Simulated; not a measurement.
Formation energy of EuPtGe3

Computed with an electronic-structure code (plane waves, PAW, 420 eV cutoff): PBE, scalar-relativistic, collinear spin, 10×10×10 k-mesh, Gaussian smearing of 0.05 eV; PAW files: the program's generated set soft_2.

The chain of runs began from a measured cell (COD), expanded in volume.

It takes space group I4mm (No. 107, tetragonal). The conventional cell has a = 4.513 Å, b = 4.513 Å, c = 10.113 Å, α = 90.00°, β = 90.00°, γ = 90.00°. Eu (site symmetry 4mm) has 12 Ge at 3.32 to 3.46 Å and 5 Pt at 3.53 to 3.54 Å as nearest neighbours. Around Ge (site symmetry 4mm) lie 1 Pt at 2.46 Å and 4 Ge at 2.70 Å. Around Ge (site symmetry 2mm) lie 2 Pt at 2.51 Å and 2 Ge at 2.70 Å. Around Pt (site symmetry 4mm) lie 5 Ge at 2.46 to 2.51 Å. (Shells end 15 % past the nearest neighbour.)

The elements were computed in their standard states with the same datasets, cutoff and functional. The compound's run is ferromagnetic, with site spin moments Eu 6.76 μB. Total energies depend on the potentials used, so only differences within one code and one set of settings carry meaning.

Energy of the relaxed cell (5 atoms, smearing extrapolated to zero): -34177.771 eV. Elements, in eV/atom: Eu -8766.469, Ge -4294.984, Pt -12523.011.

Problem. What is the formation energy?

Solution. [-34177.771 − (1 × -8766.469 + 3 × -4294.984 + 1 × -12523.011)] / 5 = -0.67 eV/atom, or -64 kJ per mole of atoms.

The value is for 0 K, without zero-point energy. A negative value shows stability against the elements alone, not against other compounds or structures.

Without a U the 4f levels of Eu lie too near the Fermi level, so their share of the states there, and what hangs on it, is overstated. For elements this heavy, spin–orbit coupling would shift levels and gaps; it isn't included here. The run wasn't fully tested for a lower electronic state. Site moments are of spin, integrated over atomic spheres.

Cost: the run behind this (5 atoms in its input, 3 SCF iterations) took 3.7 min (wall time) on 4 threads of Arm Neoverse V1, with a peak memory of 2.2 GiB. The command was `dft run input.yaml --threads 4 --pin off --max-ram 7168MiB --backend cpu --events-out ev --progress --plain --runs-dir out`. The host was shared, and the program was a development build.
